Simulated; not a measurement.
# Sc₂ZnS₄ — S-33 NMR of the central transition

Cell: a computed structure from the Materials Project (it need not be an observed phase), taken as it stands.

```cif
data_Sc2ZnS4
_symmetry_space_group_name_H-M 'Fd-3m:1'
_symmetry_Int_Tables_number 227
_cell_length_a 10.5004
_cell_length_b 10.5004
_cell_length_c 10.5004
_cell_angle_alpha 90.000
_cell_angle_beta 90.000
_cell_angle_gamma 90.000
loop_
_atom_site_label
_atom_site_type_symbol
_atom_site_symmetry_multiplicity
_atom_site_Wyckoff_symbol
_atom_site_fract_x
_atom_site_fract_y
_atom_site_fract_z
Sc Sc 16 c 0.6250 0.3750 0.8750
Zn Zn 8 b 0.2500 0.2500 0.7500
S S 32 e 0.3794 0.6206 0.1206
```

One atom of each set is listed; the run and its k-mesh use a cell of 14 atoms with edges of 7.42, 7.42, 7.42 Å.

Computed with an electronic-structure code: DFT, PBE, plane waves and PAW, scalar-relativistic, 420 eV cutoff, Γ-centred 5×5×5 k-points, Fermi–Dirac smearing 0.02 eV.

S-33 has I = 3/2 and Q = -69.40 mb (Pyykkö 2018); at 11.7 T its Larmor frequency is ν₀ = 38.3 MHz. Only the quadrupole interaction is simulated: positions count from each site's isotropic chemical shift, and shift anisotropy, dipolar and J coupling are left out.

**Question.** What does the S-33 spectrum (static powder) show for each site?

**Answer.** 

```tsv
site	first shell	C_Q (MHz)	η	P_Q (MHz)	δ_QIS (ppm)	breadth (kHz)
S	1 Zn at 2.35 Å, 3 Sc at 2.58 Å	-9.87	0.00	9.87	-1661	331
```

δ_QIS = −(ν_Q²/30ν₀²)[I(I+1) − 3/4](1 + η²/3) × 10⁶ ppm with ν_Q = 3|C_Q|/[2I(2I−1)]; it falls as 1/B₀² in ppm, and the breadth as 1/B₀ in kHz.

An axis of threefold or higher order runs through S, so V_zz lies along it and η is zero.

The run behind this (14 atoms in its input) needed 11 s on one thread of Intel Xeon 6975P-C (Granite Rapids). Launch command: `dft run input.yaml --threads 1 --pin off --max-ram 2560MiB --backend cpu --events-out ev --progress --plain --runs-dir out`. The host was shared, and the program was a development build.
